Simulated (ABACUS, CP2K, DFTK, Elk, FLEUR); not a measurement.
# Nb: energy against volume and a worked fit

It takes space group Im-3m (No. 229, cubic). The conventional cell has a = 3.328 Å, b = 3.328 Å, c = 3.328 Å, α = 90.00°, β = 90.00°, γ = 90.00°. Around Nb (site symmetry m-3m) lie 8 Nb at 2.88 Å.

The cell was scaled at fixed shape and fractions and run with CP2K, POTENTIAL_UZH Nb GTH-PBE-q13; TZVP-MOLOPT-PBE-GTH basis; PBEsol, k mesh 11 × 11 × 11 on the cell of 1 atom, fermi-dirac occupations of 0.05 eV, no spin polarisation, no spin-orbit coupling. The potentials were made for PBE. Energies are those that the program minimises, any entropy of the smearing included. For a metal such a mesh isn't converged to the digits shown.

| V (Å³/atom) | energy over the lowest row (meV/atom) |
| --- | --- |
| 17.3224 | 5.53 |
| 17.6910 | 0.00 |
| 18.0595 | 3.05 |
| 18.4281 | ? |
| 18.7967 | 32.16 |
| 19.1652 | 57.00 |
| 19.5338 | 87.91 |

Problem. Fit the third-order Birch-Murnaghan form, give V0, B0 and B′, and predict the energy left open.

Solution. With y = (V0/V)^(2/3), E = E0 + (9 V0 B0/16) [(y - 1)³ B′ + (y - 1)² (6 - 4y)]. Least squares through the rows shown give V0 = 17.7392 Å³/atom, E0 = -0.08 meV, B0 = 177.6 GPa (1 eV/Å³ = 160.218 GPa) and B′ = 3.12, with a largest miss of 0.01 meV. At V = 18.4281 the form with these constants gives 13.99 meV; the run gave 13.98 meV an atom. Other set-ups at this level, from all their volumes (Å³/atom, GPa): ABACUS, PseudoDojo NC SR 0.4.1 PBEsol standard, plane waves: V0 17.608, B0 181.2; DFTK, PseudoDojo SR PBEsol 0.4.1 standard (PBEsol): V0 17.609, B0 181.2; Elk, all-electron APW+lo, large basis: V0 17.594, B0 181.4; FLEUR, all-electron, FLAPW: V0 17.592, B0 181.2. Measured volume: 17.98 Å³/atom at 291.15 K (a printed reference work), so the fit lies -1.3 % from it. The runs are for a static lattice.

Wall times, where recorded: PBEsol equation of state in CP2K, 7.3 min on one thread. The hosts were shared, so the times are rough.
